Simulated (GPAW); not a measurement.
Runs of GPAW 26.7.0 on BN. Symmetry: P6_3/mmc, No. 194, hexagonal system. The conventional cell has a = 2.498 Å, b = 2.498 Å, c = 6.636 Å, α = 90.00°, β = 90.00°, γ = 120.00°. Around N (site symmetry -6m2) lie 3 B at 1.44 Å. B (site symmetry -6m2) has 3 N at 1.44 Å as nearest neighbours. 

```csv
task,level,potentials or basis,cell,k mesh,cutoff (eV),smearing,band path,band points,optimizer,fmax,max steps,mesh quality,gap on the mesh (eV),pressure (GPa),relaxed volume (Å³/atom),largest force (eV/Å)
band structure,r2SCAN,"GPAW PAW data sets (gpaw-data 1.2.1), pw",as given,9 × 9 × 3,800,fermi-dirac 0.05 eV,"GMKGALHA,LM,KH",100,-,-,-,not flagged,5.02,0.2,-,0.01
relaxation of cell and atoms,PBEsol+D3,"PAW data sets generated in the run's folder for this functional, pw",relaxed,9 × 9 × 3,800,fermi-dirac 0.05 eV,-,-,BFGS,0.02 eV/Å,60,not flagged,(a),0.0,8.55,-
single point,PBE,"GPAW PAW data sets (gpaw-data 1.2.1), pw",as given,12 × 12 × 4,800,fermi-dirac 0.05 eV,-,-,-,-,-,not flagged,4.29,4.3,-,-
relaxation of cell and atoms,PBE,"GPAW PAW data sets (gpaw-data 1.2.1), pw",relaxed,9 × 9 × 3,800,fermi-dirac 0.05 eV,-,-,FIRE,0.02 eV/Å,60,not flagged,4.50,-0.1,9.93,0.01
relaxation of cell and atoms,PBEsol+D4,"PAW data sets generated in the run's folder for this functional, pw",relaxed,9 × 9 × 3,800,fermi-dirac 0.05 eV,-,-,BFGS,0.02 eV/Å,60,not flagged,4.26,-0.2,8.51,0.01
single point,TB-mBJ,"GPAW PAW data sets for LDA (gpaw-data 1.2.1), pw",as given,9 × 9 × 3,800,fermi-dirac 0.05 eV,-,-,-,-,-,not flagged,6.10,-,-,-
band structure,LDA,"the program's PAW data sets (release 1.2.1) made for this functional, pw",as given,9 × 9 × 3,800,fermi-dirac 0.05 eV,"GMKGALHA,LM,KH",80,-,-,-,not flagged,4.25,-3.7,-,-
band structure,RPBE,"the program's PAW data sets (release 1.2.1) made for this functional, pw",as given,9 × 9 × 3,800,fermi-dirac 0.05 eV,"GMKGALHA,LM,KH",60,-,-,-,not flagged,(b),8.3,-,-
band structure,PBE,"PAW data sets generated in the run's folder for this functional, pw",as given,9 × 9 × 3,800,fermi-dirac 0.05 eV,"GMKGALHA,LM,KH",80,-,-,-,not flagged,4.43,4.3,-,-
relaxation of cell and atoms,revPBE+D3,"the program's PAW data sets (release 1.2.1) made for this functional, pw",relaxed,9 × 9 × 3,800,fermi-dirac 0.05 eV,-,-,LBFGS,0.02 eV/Å,60,not flagged,4.44,0.0,8.70,0.01
```

Alike in all rows: no spin polarisation.

Problem. Estimate the missing entries.

Solution. (a) 4.27; (b) 4.53.

Caveats: an odd mesh through Γ misses points on the zone boundary, where band edges often lie (some runs); the mesh misses the band edges, which the band path finds closer together (some runs); the real-space grid changes only in steps as the cell moves (some runs); this functional lacks dispersion, which binds the layers, so the pressure and a relaxed spacing across them are unreliable (some runs); the PAW data sets were made with another functional, which shifts forces and pressure a little (some runs); the volume moved by +11 % from the deposited cell, more than functionals usually miss (some runs); a model potential gives levels but no total energy (some runs).

Not every run made on this cell is shown here.

Cost: 10 timed runs behind this (inputs of 4 atoms) needed 40 s to 11 min of wall time each (median 89 s), on one thread of various Arm Neoverse and Intel Xeon processors. Among them: PBE single point, 40 s; LDA band structure, 61 s; TB-mBJ single point, 87 s; PBEsol+D3 cell relaxation, 92 s; PBEsol+D4 cell relaxation, 3.1 min; PBE cell relaxation, 11 min. This isn't a like-for-like benchmark. The hosts were shared with other jobs.
